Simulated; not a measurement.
## Co: the effect of fixed moment

The system is Co.

```
Co
1.0
     2.47056    0.00000    0.00000
    -1.23528    2.13957    0.00000
     0.00000    0.00000    8.08823
Co
4
Direct
  0.66667 0.33333 0.75000
  0.00000 0.00000 0.50000
  0.33333 0.66667 0.25000
  0.00000 0.00000 0.00000
```

Alike in all runs:

| Quantity | Value |
| --- | --- |
| Program | unnamed code |
| Task | single point |
| Functional | PBE |
| Potentials or basis | built-in PAW |
| Cutoff | 420 eV (not typed: the program's choice for these potentials) |
| k mesh | 10 × 10 × 3 |
| Occupations | fermi-dirac, width 0.05 eV |

```csv
fixed moment,spin,starting moments,energy over the lowest run (meV/atom),pressure (GPa)
0,"collinear spin, program default start",-,189.3,-8.3
2,"collinear spin, ferromagnetic start","[0.5, 0.5, 0.5, 0.5] μB",162.9,-6.1
4,"collinear spin, ferromagnetic start","[1.0, 1.0, 1.0, 1.0] μB",103.1,-3.1
6,"collinear spin, ferromagnetic start","[1.5, 1.5, 1.5, 1.5] μB",0.0,2.3
8,"collinear spin, ferromagnetic start","[2.0, 2.0, 2.0, 2.0] μB",?,?
10,"collinear spin, ferromagnetic start","[2.5, 2.5, 2.5, 2.5] μB",676.8,27.5
12,"collinear spin, ferromagnetic start","[3.0, 3.0, 3.0, 3.0] μB",1865.9,50.2
16,"collinear spin, ferromagnetic start","[4.0, 4.0, 4.0, 4.0] μB",6001.2,117.3
```

Question: What does the run with fixed moment 8 give?

Answer: Energy over the lowest run 106.3 meV/atom; pressure 12.2 GPa.

Worked out: A parabola through the other rows of the energy over the lowest run, of slope 319 meV/atom per unit of fixed moment there, gives 224.9 meV/atom, against the run's 106.3. A parabola through the other rows of the pressure, of slope 7.47 GPa per unit of fixed moment there, gives 12.9 GPa, against the run's 12.2.

Caveats: the total moment is fixed, so each spin has its own Fermi level; the thresholds are loose for stress; the pressure on the cell as given is tens of GPa (some runs).

Timing: 8 timed runs behind this (PBE single point; inputs of 4 atoms) took 2.2 to 51 s of wall time each (median 5.3 s), on 2 threads of Arm Neoverse V1. Launch command: `dft run input.yaml --threads 2 --pin off --max-ram 5632MiB --backend cpu --events-out ev --progress --plain --runs-dir out`. The hosts were shared, and the program was a development build.
